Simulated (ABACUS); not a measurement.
The system is HfTe2.

```xyz
3
Lattice="3.9924 0.0000 0.0000 -1.9962 3.4575 0.0000 0.0000 0.0000 7.0324" Properties=species:S:1:pos:R:3 pbc="T T T"
Hf    0.0000    0.0000    0.0000
Te    1.9962    1.1525    5.2933
Te    0.0000    2.3050    1.7391
```

The cell is a database's computed one.

- Program: ABACUS 3.10.1
- Task: single point
- Functional: PBE
- Potentials or basis: PseudoDojo NC SR 0.4.1 PBE standard
- Cutoff: 1129 eV
- Density cutoff: 4517 eV
- Basis: plane waves
- k mesh: 8 × 8 × 4
- Occupations: fermi-dirac, width 0.05 eV
- Spin: no spin polarisation

On this cell: pressure 0.7 GPa; largest force 0.226 eV/Å; band gap on the k mesh none (metal or under the smearing width).

The same run follows on a disturbed copy (atoms moved at random, drawn with an rms of 0.05 Å):

```
Hf Te
1.0
     3.99240    0.00000    0.00000
    -1.99620    3.45752    0.00000
     0.00000    0.00000    7.03236
Hf Te
1 2
Direct
  0.00055 0.00536 0.00277
  0.66977 0.34223 0.74545
  0.32348 0.67180 0.24820
```

Task: What changes?

Result: The energy (extrapolated to zero smearing) moves by +2.7 meV/atom; pressure -0.2 GPa; largest force 0.489 eV/Å; band gap on the k mesh none (metal or under the smearing width).

Forces on the atoms (eV/Å):
```
Hf  -0.086  0.020 -0.481
Te  -0.066 -0.034  0.266
Te   0.153  0.014  0.215
```

Stress tensor (GPa, compression positive):
```
-0.38 -0.24  0.61
-0.24 -0.28  0.14
 0.61  0.14  0.06
```

Caveats: this functional lacks dispersion, which binds the layers, so the pressure and a relaxed spacing across them are unreliable (some runs).

Of two timed runs behind this (PBE single point; inputs of 3 atoms), the shorter took 17 s of wall time and the longer 62 s, on 4 MPI ranks of AMD EPYC 9R45 (Zen 5). Launch command: `OMP_NUM_THREADS=1 mpirun -np 4 abacus > log`. The hosts were shared, so the times are rough.
